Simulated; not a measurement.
**Pb under changes of volume**

One of the cells (30.323 Å³/atom); the others are scaled copies at fixed shape and fractional positions:

```xyz
1
Lattice="0.0000 2.4750 2.4750 2.4750 0.0000 2.4750 2.4750 2.4750 0.0000" Properties=species:S:1:pos:R:3 pbc="T T T"
Pb    0.0000    0.0000    0.0000
```

| Property | Result |
| --- | --- |
| Program | unnamed code |
| Functional | r2SCAN |
| Potentials or basis | all-electron LAPW, scalar-relativistic |
| Cutoff | 154 eV (chosen from the basis error) |
| Basis error allowed | 0.001 eV/atom |
| k mesh | 9 × 9 × 9 |
| Occupations | fermi-dirac, width 0.05 eV |
| Spin | no spin polarisation |

```tsv
volume (Å³/atom)	energy over the lowest point (meV/atom)	pressure (GPa)
28.503	35.23	4.8
29.110	?	?
29.716	8.74	2.2
30.323	2.40	1.1
30.929	0.00	0.2
31.535	1.08	-0.7
32.142	5.12	-1.4
```

Q: What does the run at 29.110 Å³/atom give?

A: Energy over the lowest point 19.52 meV/atom; pressure 3.4 GPa.

Worked out: A Birch-Murnaghan fit of order 3 (a polynomial in V^(-2/3)) to the other rows has its minimum at 31.04 Å³/atom with B0 = V·E''(V) = 45 GPa and B' = 5.5. It gives 19.45 meV/atom at 29.110 Å³/atom, against the run's 19.52, and -dE/dV = 3.5 GPa, against 3.4.

Energies are extrapolated to zero smearing.

Timing: 7 timed runs behind this (r2SCAN single point) took 6 to 7.8 s of wall time each (median 6.5 s), on one thread of Intel Xeon Platinum 8259CL (Skylake/Cascade Lake). Launch command: `dft run input.yaml --threads 1 --pin off --max-ram 3072MiB --backend cpu --events-out ev --progress --plain --runs-dir out`. The hosts were shared with other jobs. The program was a development build.
